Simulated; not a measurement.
Ir: the effect of functional

The system is Ir.

```xyz
2
Lattice="2.7329 0.0000 0.0000 -1.3665 2.3668 0.0000 0.0000 0.0000 4.4323" Properties=species:S:1:pos:R:3 pbc="T T T"
Ir    0.0000    1.5778    1.1081
Ir    1.3665    0.7889    3.3243
```

This isn't the form of Ir at room conditions, which is fcc.

The cell isn't the ideal one: volume scaled by 0.98.

Alike in all runs:

- Program: an electronic-structure code
- Task: single point
- Potentials or basis: all-electron LAPW, scalar-relativistic
- Cutoff: 281 eV (chosen from the basis error)
- Basis error allowed: 0.001 eV/atom
- k mesh: 11 × 11 × 6
- Occupations: fermi-dirac, width 0.05 eV
- Spin: no spin polarisation

```csv
functional,pressure (GPa)
LDA,-11.2
PBEsol,?
r2SCAN,-1.5
```

**Question.** What does the run with functional PBEsol give?

**Answer.** Pressure -5.6 GPa.

Runs at the PBE level aren't shown here.

Wall times with 2 atoms in the input: LDA single point, 33 s; r2SCAN single point, 40 s; PBEsol single point, 41 s. They ran on one thread of Intel Xeon at 2.7 GHz. This isn't a like-for-like benchmark. The hosts were shared with other jobs. The program was a development build.
